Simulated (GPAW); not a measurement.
A run of GPAW 26.7.0 is set up as follows.

Contents of run.py:

```python
from ase import Atoms
from ase.eos import EquationOfState
from ase.io import Trajectory
from ase.units import GPa
from gpaw import GPAW, PW

atoms = Atoms(['Si', 'Si', 'O', 'O', 'O', 'O'],
              cell=[[4.233169, 0.0, 0.0],
                    [0.0, 4.233169, 0.0],
                    [0.0, 0.0, 2.693495]],
              scaled_positions=[[0.0, 0.0, 0.0],
                                [0.5, 0.5, 0.5],
                                [0.806839, 0.193161, 0.5],
                                [0.306839, 0.306839, 0.0],
                                [0.193161, 0.806839, 0.5],
                                [0.693161, 0.693161, 0.0]],
              pbc=True)

traj = Trajectory('eos.traj', 'w')
volumes, energies = [], []
for x in [0.94, 0.96, 0.98, 1.0, 1.02, 1.04, 1.06]:
    a = atoms.copy()
    a.set_cell(atoms.cell * x**(1 / 3), scale_atoms=True)
    calc = GPAW(mode=PW(800),
                xc='PBE',
                kpts={'size': (5, 5, 8), 'gamma': True},
                occupations={'name': 'fermi-dirac', 'width': 0.05},
                nbands=30,
                convergence={'density': 1e-05, 'energy': 1e-05},
                maxiter=150,
                txt=f'eos-{x:.2f}.txt')
    a.calc = calc
    energies.append(a.get_potential_energy(force_consistent=True))
    volumes.append(a.get_volume())
    p = -a.get_stress()[:3].mean() / GPa
    calc.write(f'eos-{x:.2f}.gpw')
    traj.write(a)
    print(f'{x:.2f} {volumes[-1]:10.4f} A^3 {energies[-1]:14.6f} eV {p:9.3f} GPa', flush=True)

v0, e0, B = EquationOfState(volumes, energies, eos='birchmurnaghan').fit()
print(f'V0 = {v0:.4f} A^3, E0 = {e0:.6f} eV, B0 = {B / GPa:.2f} GPa')
```

Potentials or basis: GPAW PAW data sets (gpaw-data 1.2.1), pw.

Run with:

```sh
$ OMP_NUM_THREADS=1 python run.py
```

**Question.** Estimate the bulk modulus at fixed shape and positions.

**Answer.** 298 GPa.

**Question.** Estimate the equilibrium volume.

**Answer.** 8.15 Å³/atom.

**Question.** Estimate the pressure derivative of the bulk modulus.

**Answer.** 4.3.

Energy against volume, from the lowest point:
```csv
volume (Å³/atom),energy (meV/atom)
7.562,43.92
7.723,22.00
7.884,7.90
8.044,0.78
8.205,0.00
8.366,4.91
8.527,14.95
```

Caveat: the cell was scaled at fixed shape and fractional positions, which overstates the stiffness of a crystal with free parameters, most of all of layers and chains.

The PBE equation of state behind this (6 atoms in its input) took 5.9 min on one thread of Arm Neoverse V2. The host was shared with other jobs, which can slow a run.
